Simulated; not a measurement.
Runs of the program on VSe2. It takes space group P-3m1 (No. 164, trigonal). Conventional cell: a = 3.355 Å, b = 3.355 Å, c = 6.134 Å, α = 90.00°, β = 90.00°, γ = 120.00°. Se (site symmetry 3m) has 3 V at 2.47 Å as nearest neighbours. V (site symmetry -3m) has 6 Se at 2.47 Å as nearest neighbours.

```tsv
task	level	spin	cell	k mesh	points for each segment of the path	gap on the mesh (eV)	pressure (GPa)	moment (μB)	relaxed volume (Å³/atom)	largest force (eV/Å)
relaxation of cell and atoms	PBEsol+D3(BJ)	collinear, ferromagnetic start	relaxed	9 × 9 × 5	-	-	0.0	0.00	(a)	-
relaxation of cell and atoms	RPBE	collinear, ferromagnetic start	relaxed	9 × 9 × 5	-	-	0.0	0.77	27.87	-
band structure	PBEsol	non-collinear, ferromagnetic start, SOC	as given	7 × 7 × 4	14	none	-1.7	0.60	-	0.14
relaxation of cell and atoms	PBEsol+D4	collinear, ferromagnetic start	relaxed	9 × 9 × 5	-	-	0.0	0.00	18.11	-
band structure	RPBE	collinear, ferromagnetic start	as given	9 × 9 × 5	14	none	5.6	(b)	-	(c)
```

Alike in all rows: potentials or basis built-in PAW; cutoff (eV) 420; smearing fermi-dirac 0.05 eV.

Task: Fill in the values left out.

Result: (a) 17.40; (b) 0.73; (c) 0.46.

Caveats: the PAW data sets come from PBE, with cores solved anew for the run's functional, which leaves a small shift of forces and pressure; the plane-wave basis is chosen anew once the cell has moved, so the energies of steps on either side of that aren't comparable (some runs); the starting moments weren't kept (some runs); this functional lacks dispersion, which binds the layers, so the pressure and a relaxed spacing across them are unreliable (some runs); the volume moved by -13 % from the deposited cell, more than functionals usually miss (some runs); the volume moved by over 15 % (some runs); this functional lacks dispersion, which binds the layers, so the pressure and a relaxed spacing across them are unreliable, and here the layers came unbound (some runs).

A k mesh can miss the band edges, and rows without SOC leave out spin-orbit coupling on Se.

A gap of «none» marks a metal or a gap under the smearing width.

Runs at the PBE level aren't shown here.

Wall-clock times with 3 atoms in the input: RPBE band structure, 10 s; PBEsol+D4 cell relaxation, 32 s; PBEsol+D3(BJ) cell relaxation, 32 s; PBEsol band structure with spin-orbit coupling, 77 s; RPBE cell relaxation, 83 s. They ran on 2 threads of Intel Xeon Platinum 8488C (Sapphire Rapids). Launch command: `dft run input.yaml --threads 2 --pin off --max-ram 5632MiB --backend cpu --events-out ev --progress --plain --runs-dir out`. The times give a sense of scale, and aren't a controlled comparison. The hosts were shared, so the times are rough. The program was a development build.
